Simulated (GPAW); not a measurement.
The system is Cd.

```
Cd
1.0
     2.97887    0.00000    0.00000
    -1.48944    2.57978    0.00000
     0.00000    0.00000    5.61765
Cd
2
Direct
  0.66667 0.33333 0.75000
  0.33333 0.66667 0.25000
```

* Program: GPAW 26.7.0
* Task: relaxation of cell and atoms
* Functional: PBE
* Dispersion: D4
* Potentials or basis: GPAW PAW data sets (gpaw-data 1.2.1)
* Cutoff: 600 eV
* Basis: pw
* k mesh: 7 × 7 × 4
* Occupations: fermi-dirac, width 0.05 eV
* Spin: no spin polarisation

At the start: pressure -0.8 GPa; volume 21.59 Å³/atom.

Problem. How do energy, volume and symmetry change on relaxing?

Solution. Over 4 steps the energy falls by 2.0 meV/atom and the volume is 21.15 Å³/atom (-2.0 %); space group P6_3/mmc (No. 194, to 0.05 Å).

The path:
| step | energy change (eV) | largest force (eV/Å) | pressure (GPa) | volume (Å³) |
| --- | --- | --- | --- | --- |
| 1 | 0.0000 | 0.0001 | -0.78 | 43.17 |
| 2 | -0.0008 | 0.0004 | -0.68 | 43.07 |
| 3 | -0.0039 | 0.0003 | 0.38 | 42.16 |
| 4 | -0.0041 | 0.0003 | 0.19 | 42.30 |

Final structure:
```
Cd
1.0
     2.97224    0.00000    0.00000
    -1.48612    2.57404    0.00000
     0.00000    0.00000    5.52956
Cd
2
Cartesian
  1.4861 0.8580 4.1472
  0.0000 1.7160 1.3823
```

Caveat: the real-space grid changes only in steps as the cell moves; pairwise dispersion overbinds metals, which lowers pressure and volume.

Timing: the PBE+D4 cell relaxation behind this (2 atoms in its input) needed 44 s (wall time) on one thread of Arm Neoverse V2. The host was shared with other jobs.
